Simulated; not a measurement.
# Formation energy of YbCu4Au

The computed numbers are results of PBE, scalar-relativistic (no spin polarisation) in a plane-wave PAW code at 420 eV, Γ-centred 8×8×8 mesh, 0.05 eV Gaussian smearing; PAW files: the program's generated set soft_2.

The chain of runs began from a structure of the Materials Project database, expanded in volume; all values here are this work's own. Such entries can be computed or ordered models and not known phases.

It takes space group F-43m (No. 216, cubic). The conventional cell has a = 7.141 Å, b = 7.141 Å, c = 7.141 Å, α = 90.00°, β = 90.00°, γ = 90.00°. Around Au (site symmetry -43m) lie 12 Cu at 2.96 Å and 4 Yb at 3.09 Å. Cu (site symmetry 3m) is surrounded by 6 Cu at 2.51 to 2.54 Å. Yb (site symmetry -43m) has 12 Cu at 2.96 Å and 4 Au at 3.09 Å as nearest neighbours. (Neighbours are counted to 15 % beyond the shortest distance.)

The elements were computed in their standard states with the same datasets, cutoff and functional. Absolute energies hang on the potentials; compare differences alone.

Energy of the relaxed cell (6 atoms, smearing extrapolated to zero): -53446.662 eV. Elements, in eV/atom: Au -13149.329, Cu -6625.175, Yb -13795.026.

What is the formation energy?

[-53446.662 − (1 × -13149.329 + 4 × -6625.175 + 1 × -13795.026)] / 6 = -0.27 eV/atom, or -26 kJ per mole of atoms.

The value is for 0 K, without zero-point energy. A negative value shows stability against the elements alone, not against other compounds or structures.

The calculation's cell holds 119 valence electrons, an odd number. Without magnetic order each band takes two, so one stays part-filled and the crystal must be a metal. (Only strong correlation, outside this picture, could make a Mott insulator of it.)

Without a U the 4f levels of Yb lie too near the Fermi level, so their share of the states there, and what hangs on it, is overstated. No spin–orbit coupling, a notable omission for heavy elements. Spin polarisation wasn't allowed in this run, so with an open shell this may not be the ground state.

Time and hardware: the PBE single point behind this (6 atoms in its input) took 57 s of wall time on 4 threads of Arm Neoverse V2, with a peak memory of 0.86 GiB. Command: `dft run input.yaml --threads 4 --pin off --max-ram 7168MiB --backend cpu --events-out ev --progress --plain --runs-dir out`. The host was shared, and the program was a development build.
